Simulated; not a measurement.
EuFe2As2:

```
Eu As Fe
1.0
     0.00000    2.77730    6.02950
     2.74915    0.00000    6.02950
     2.74915    2.77730    0.00000
Eu As Fe
1 2 2
Cartesian
  0.0000 0.0000 0.0000
  2.7492 2.7773 7.6792
  2.7492 2.7773 4.3798
  1.3746 1.3886 3.0147
  4.1237 4.1659 9.0442
```

- Program: an electronic-structure code
- Task: relaxation of cell and atoms
- Functional: LDA
- Potentials or basis: built-in PAW
- Cutoff: 420 eV (not typed: the program's choice for these potentials)
- k mesh: 7 × 7 × 7
- Occupations: fermi-dirac, width 0.05 eV
- Spin: collinear spin, ferromagnetic start
- Starting moments: [7.0, 0.0, 0.0, 3.0, 3.0] μB

At the start: volume 18.41 Å³/atom.

Q: How do energy, volume and symmetry change on relaxing?

A: It ends after 11 steps and the volume is 15.53 Å³/atom (-15.6 %); space group I4/mmm (No. 139, to 0.05 Å); moment 6.78 μB per cell.

Step by step:
| step | energy change (eV) | largest force (eV/Å) | volume (Å³) |
| --- | --- | --- | --- |
| 1 | 0.0000 | 1.4283 | 92.07 |
| 2 | -0.5865 | 1.0393 | 81.55 |
| 3 | -0.7265 | 0.0499 | 78.62 |
| 4 | -0.8031 | 0.3371 | 78.07 |
| 5 | -0.8239 | 0.1760 | 76.87 |
| 6 | -0.8343 | 0.1463 | 77.62 |
| 7 | -0.8356 | 0.0000 | 77.75 |
| 8 | -0.8356 | 0.0001 | 77.71 |
| 9 | -0.8311 | 0.0010 | 77.71 |
| 10 | -0.8312 | 0.0003 | 77.67 |
| 11 | -0.8312 | 0.0003 | 77.67 |

Final structure:
```cif
data_structure
_symmetry_space_group_name_H-M 'P 1'
_symmetry_Int_Tables_number 1
_cell_length_a 5.8139
_cell_length_b 5.8139
_cell_length_c 3.8946
_cell_angle_alpha 70.431
_cell_angle_beta 70.431
_cell_angle_gamma 39.138
_cell_volume 77.67
loop_
_atom_site_label
_atom_site_type_symbol
_atom_site_fract_x
_atom_site_fract_y
_atom_site_fract_z
_atom_site_occupancy
Eu1 Eu 0.00000 0.00000 0.00000 1
As1 As 0.63758 0.63758 0.36242 1
As2 As 0.36242 0.36242 0.63758 1
Fe1 Fe 0.25000 0.25000 0.25000 1
Fe2 Fe 0.75000 0.75000 0.75000 1
```

Caveat: the volume moved by over 15 %; the plane-wave basis is chosen anew once the cell has moved, so the energies of steps on either side of that aren't comparable; without U or exact exchange the f levels are misplaced, which can shift volumes; only a ferromagnetic start was run, and an antiferromagnetic order may lie lower in energy; the PAW data sets come from PBE, with cores solved anew for the run's functional, which leaves a small shift of forces and pressure.

Cost: the LDA cell relaxation behind this (5 atoms in its input) took 7.5 min of wall time on 2 threads of Arm Neoverse V1, with a peak memory of 0.97 GiB. Command: `dft run input.yaml --threads 2 --pin off --max-ram 5632MiB --backend cpu --events-out ev --progress --plain --runs-dir out`. The host was shared with other jobs. The program was a development build.
